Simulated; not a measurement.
**KCrO2: a series of runs**

Runs on KCrO2, each read by itself: gap and moments.

Computed with an electronic-structure code (DFT, PAW plane waves, pbe+U, unless a step's input says otherwise).

### 1 Starting point

Symmetry: R-3m, No. 166, trigonal system. Conventional cell: a = 3.044 Å, b = 3.044 Å, c = 17.892 Å, α = 90.00°, β = 90.00°, γ = 120.00°. K (site symmetry -3m) has 6 O at 2.63 Å as nearest neighbours. Cr (site symmetry -3m) is surrounded by 6 O at 2.04 Å. Around O (site symmetry 3m) lie 3 Cr at 2.04 Å and 3 K at 2.63 Å.

As a file:

```cif
data_structure
_symmetry_space_group_name_H-M 'P 1'
_symmetry_Int_Tables_number 1
_cell_length_a 12.4353
_cell_length_b 6.2177
_cell_length_c 6.2177
_cell_angle_alpha 28.341
_cell_angle_beta 28.341
_cell_angle_gamma 28.341
_cell_volume 95.73
loop_
_atom_site_label
_atom_site_type_symbol
_atom_site_fract_x
_atom_site_fract_y
_atom_site_fract_z
_atom_site_occupancy
K1 K 0.00000 0.00000 0.00000 1
Cr1 Cr 0.25000 0.50000 0.50000 1
O1 O 0.11205 0.22410 0.22410 1
O2 O 0.38795 0.77590 0.77590 1
K2 K 0.50000 0.00000 0.00000 1
Cr2 Cr 0.75000 0.50000 0.50000 1
O3 O 0.61205 0.22410 0.22410 1
O4 O 0.88795 0.77590 0.77590 1
```

### 2 A run

File input.yaml:

```yaml
crystal:
  lattice:
    - [3.04425, 1.75759856, 11.92813333]
    - [-1.522125, 0.87879928, 5.96406667]
    - [0.0, -1.75759856, 5.96406667]
  atoms:
    - { symbol: K, position: [0.0, 0.0, 0.0] }
    - { symbol: Cr, position: [0.25, 0.5, 0.5], spin: 3.0 }
    - { symbol: O, position: [0.11205, 0.2241, 0.2241] }
    - { symbol: O, position: [0.38795, 0.7759, 0.7759] }
    - { symbol: K, position: [0.5, 0.0, 0.0] }
    - { symbol: Cr, position: [0.75, 0.5, 0.5], spin: 3.0 }
    - { symbol: O, position: [0.61205, 0.2241, 0.2241] }
    - { symbol: O, position: [0.88795, 0.7759, 0.7759] }
  symmetry: { tolerance: 0.0003 }
hamiltonian:
  xc: pbe
  pseudopotentials: { kind: paw, paw: { folder: soft_1 } }
  hubbard: { sites: [{ species: Cr, l: d, u_eff: 3.5 }] }
basis:
  ecutwfc: 420
magnetization:
  spin_polarized: true
scf:
  occupations: { method: fermi_dirac, width: 0.05 }
kpoints:
  mp_grid: { grid: [4, 8, 8], shift: [0, 0, 0] }
output:
  forces: true
  stress: true
  eigenvalues: true
```

Launch:

```
dft run input.yaml --threads 2 --pin off --max-ram 5632MiB --backend cpu --events-out ev --progress --plain --runs-dir out
```

The program printed (excerpt; [...] marks lines left out):

```text
Warning: RAYON_NUM_THREADS=2 ignored (pool sized by the plan → 2); use --threads N
[...]
K: projections on atomic orbitals take those of the free atom [Ne] 3s2 3p6 4s1, of charge +0.00 (hamiltonian.pseudopotentials.projection_atoms); the dataset's partial waves leave at most 2.3e-7 of an orbital's norm unspanned inside its sphere
Cr: projections on atomic orbitals take those of the free atom [Ne] 3s2 3p6 3d5 4s1, of charge +0.00 (hamiltonian.pseudopotentials.projection_atoms); the dataset's partial waves leave at most 7.0e-7 of an orbital's norm unspanned inside its sphere
O: projections on atomic orbitals take those of the free atom [He] 2s2 2p4, of charge +0.00 (hamiltonian.pseudopotentials.projection_atoms); the dataset's partial waves leave at most 1.9e-8 of an orbital's norm unspanned inside its sphere
[...]
Pseudopotentials: kind: paw
Pseudopotential: K, paw, valence charge 9, recommended cutoff 420 eV (normal), <dir>
Pseudopotential: Cr, paw, valence charge 14, recommended cutoff 420 eV (normal), <dir>
Pseudopotential: O, paw, valence charge 6, recommended cutoff 420 eV (normal), <dir>
Functional definition: PBE
[...]
Crystal: 8 atoms, lattice volume = 95.733 Å³
Basis set: ecut = 420 eV, 1883 PW (Γ), FFT grids on a1−a2−a3, a2−a3, a3, exchange–correlation on 72×48×90 points (8 copies of the dense FFT grid, shifted against one another)
Bands: 46, of which v1, the nominal top of the filled ones, is band 35 counted from 1 (34 counted from 0)
[...]
SCF iter  22: F=-12101.130680 eV  HF=-12101.130680 eV  |F-HF|=8.49e-9  |Δ(HF+E_count)|=   2.31e-9  Δρ=2.16e-6 (↑2.16e-6 ↓1.60e-6)  dr2=9.51e-9  dr2_m=1.42e-10  M=6.000 μB ∫|m|=6.413 μB  ethr=5.35e-12  ⟨swp⟩=1.0  Hψ=19849  notcnv=0
[...]
SCF converged after 22 iterations
an eigenvalue changed by more than its tolerance at an iteration that met the thresholds in force, so the SCF went on 2 times, its first undamped step at iteration 21: the last check found none over its tolerance
Magnetization: 6.0000 μB (38.0000 up, 32.0000 down)
Absolute magnetization: 6.4165 μB (∫|ρ↑−ρ↓|, with the PAW one-centre terms)
Spin contamination: 0.0690 ħ² per cell (⟨S²⟩ above its minimum at these occupations)
[...]
Free energy (F): -12101.130680 eV
[...]
E sigma→0 (E₀):  -12101.130680 eV
Fermi energy:    11.598719 eV
[...]
--- Forces (eV/Å), atoms counted from 1 ---
  atom   1  K      0.00000000     0.00000000    -0.00000000
  atom   2  Cr     0.00000000    -0.00000000     0.00000000
  atom   3  O      0.00000009     0.00000005     0.08167847
  atom   4  O     -0.00000009    -0.00000005    -0.08167847
  atom   5  K      0.00000000    -0.00000000    -0.00000000
  atom   6  Cr     0.00000000    -0.00000000     0.00000000
  atom   7  O      0.00000009     0.00000005     0.08167847
  atom   8  O     -0.00000009    -0.00000005    -0.08167847
[...]
--- Stress (GPa, compression-positive) ---
        7.405623       0.000000      -0.000000
        0.000000       7.405623      -0.000000
       -0.000000      -0.000000       3.089544
  P = ⅓ Tr σ = 5.9669 GPa (59.669 kbar)
--- Band table (eV; the first three rows and the last of 156) ---
[...]
Occupation matrices written to <dir>
```

Run time: 39 s. Hardware: 2 threads of Intel Xeon Platinum 8488C (Sapphire Rapids), shared host; peak memory 0.96 GiB.

### 3 A run

Edit input.yaml of step 2 so:

```diff
@@ -11,3 +11,3 @@
     - { symbol: K, position: [0.5, 0.0, 0.0] }
-    - { symbol: Cr, position: [0.75, 0.5, 0.5], spin: 3.0 }
+    - { symbol: Cr, position: [0.75, 0.5, 0.5], spin: -3.0 }
     - { symbol: O, position: [0.61205, 0.2241, 0.2241] }
@@ -31 +31,5 @@
   eigenvalues: true
+  write_density: true
+  write_potential: true
+  elf: true
+  volumetric_format: npy
```

Launch:

```
dft run input.yaml --threads 2 --pin off --max-ram 5632MiB --backend cpu --events-out ev --progress --plain --runs-dir out
```

The program printed (excerpt; [...] marks lines left out):

```text
Warning: RAYON_NUM_THREADS=2 ignored (pool sized by the plan → 2); use --threads N
K: projections on atomic orbitals take those of the free atom [Ne] 3s2 3p6 4s1, of charge +0.00 (hamiltonian.pseudopotentials.projection_atoms); the dataset's partial waves leave at most 2.3e-7 of an orbital's norm unspanned inside its sphere
Cr: projections on atomic orbitals take those of the free atom [Ne] 3s2 3p6 3d5 4s1, of charge +0.00 (hamiltonian.pseudopotentials.projection_atoms); the dataset's partial waves leave at most 7.0e-7 of an orbital's norm unspanned inside its sphere
O: projections on atomic orbitals take those of the free atom [He] 2s2 2p4, of charge +0.00 (hamiltonian.pseudopotentials.projection_atoms); the dataset's partial waves leave at most 1.9e-8 of an orbital's norm unspanned inside its sphere
[...]
[... 3 set-up lines as earlier in the session ...]
[...]
WARN: an SCF from ferromagnetic starting moments (0.00, -3.00, 0.00, 0.00, 0.00, -3.00, 0.00, 0.00 Bohr magnetons, atom by atom) was not made, by what the run has read of turns of its moments that order reads lower: the deck asks for what bars it, or types moments that do [...]
SCF converged after 20 iterations
Magnetization: 0.0000 μB (35.0000 up, 35.0000 down)
Absolute magnetization: 6.3494 μB (∫|ρ↑−ρ↓|, with the PAW one-centre terms)
Spin contamination: 3.0372 ħ² per cell (⟨S²⟩ above its minimum at these occupations)
[...]
Free energy (F): -12101.125002 eV
[...]
E sigma→0 (E₀):  -12101.125002 eV
Fermi energy:    11.531013 eV
[...]
--- Forces (eV/Å), atoms counted from 1 ---
  atom   1  K     -0.00000000    -0.00000000    -0.00000000
  atom   2  Cr     0.00000000     0.00000000     0.00000000
  atom   3  O      0.04097705     0.02365811     0.16853588
  atom   4  O     -0.04097705    -0.02365811    -0.16853588
  atom   5  K      0.00000000     0.00000000     0.00000000
  atom   6  Cr     0.00000000    -0.00000000     0.00000000
  atom   7  O      0.04097705     0.02365811     0.16853588
  atom   8  O     -0.04097705    -0.02365811    -0.16853588
[...]
--- Stress (GPa, compression-positive) ---
        6.386314      -0.431028       0.269107
       -0.431028       6.884023       0.155369
        0.269122       0.155377       3.640533
  P = ⅓ Tr σ = 5.6370 GPa (56.370 kbar)
--- Band table (eV; the first three rows and the last of 156) ---
[...]
Occupation matrices written to <dir>
```

Caution: the run may have ended on a state that is not the lowest.

Wall time 26 s (2 threads of Intel Xeon Platinum 8488C (Sapphire Rapids), shared host); peak memory 1.1 GiB.

Density in a lattice plane of the grid's cell (edges 12.44 and 6.22 Å, at 0.000 of the third edge), which holds K.

Ten even steps from '0' (0.06 e/Å³) to '9' (4.21 e/Å³):
```
596000100000596000100000
025300120000025300120000
000100024100000100024100
000000002310000000002310
001100000110001100000110
001320000000001320000000
000142000100000142000100
000002100352000002100352
500000100069500000100069
970000000007970000000007
```
Columns run along the first of these edges and rows up along the second, over one cell in 24 and 10 even steps from the bottom left corner. Atoms in the plane (fractional): K at (0.00, 0.00), K at (0.50, 0.00).

ELF in the same plane.

Ten even steps from ' ' (0.02) to '@' (0.87):
```
@@%%@@==..****::      ==@@%%@@==..****::      ==
..%%@@@@::--%%%%++      ..@@@@@@::--%%@@++      
..  ==%%##  ==@@@@**..  ..  ==%%%%  ==@@@@**..  
::++--  ::..  ==@@@@**..::++--  ::..  ++@@@@**..
  ++%%%%::      ..##%%++..++%%##..      ::%%%%++
::..**@@@@++  ..::  --++::..**@@@@==  ..::  --++
..  ..**@@@@==  %%%%==  ..  ..**@@@@==  ##%%==  
..      ++@@%%--::@@@@@@..      ++%%%%--::@@@@%%
@@==      ::****..==@@%%@@==      ::****..==@@%%
++@@++  ::::  ::::  ++@@**@@++  ::::  ::::  ++@@
```
Columns run along the first of these edges and rows up along the second, over one cell in 24 and 10 even steps from the bottom left corner. Atoms in the plane (fractional): K at (0.00, 0.00), K at (0.50, 0.00).

Both are smooth fields of the valence electrons: close to the nuclei they are not physical.

Spin density (up less down) in a lattice plane of the grid's cell (edges 12.44 and 6.22 Å, at 0.000 of the third edge), which holds K.

Ten even steps from ' ' (-0.03 e/Å³) to '@' (0.03 e/Å³):
```
++==++++++++==**##++++==++++========++--::====++
======++++++++::**%%**++++==++++======##--..--==
========++++++++  **%%**++++++++++======@@--..--
++========++++==--  ****==++++++++====++**@@----
++**----====++====----**++--****++++==++++****--
==****  --==++++========++----@@**++====++++++++
++**%%**  ++++++==========--..--@@========++++++
++++**%%**::++++++====++====--..--##========++++
====++++##**==++++++++====++====::--++========++
++++==++++++**++++++==++++==++======--======++==
```
Columns run along the first of these edges and rows up along the second, over one cell in 24 and 10 even steps from the bottom left corner. Atoms in the plane (fractional): K at (0.00, 0.00), K at (0.50, 0.00).

The highest ELF values outside the cores: 0.86 in the shell around O, 0.6 Å from O; 0.86 beside O, off the lines to its neighbours, 0.7 Å from O.

### 4 Results

| step | level | volume (Å³/atom) | pressure (GPa) | gap on the mesh (eV) | largest spin moment (μB) | time |
| --- | --- | --- | --- | --- | --- | --- |
| 2 | DFT, PAW plane waves, pbe+U | 11.967 | 6.0 | 2.94 | 2.52 | 39 s |
| 3 | DFT, PAW plane waves, pbe+U | 11.967 | 5.6 | 3.27 | 2.49 | 26 s |

Each row holds for the state that its run reached, which need not be the ground state, so the rows aren't joined into a trend here.
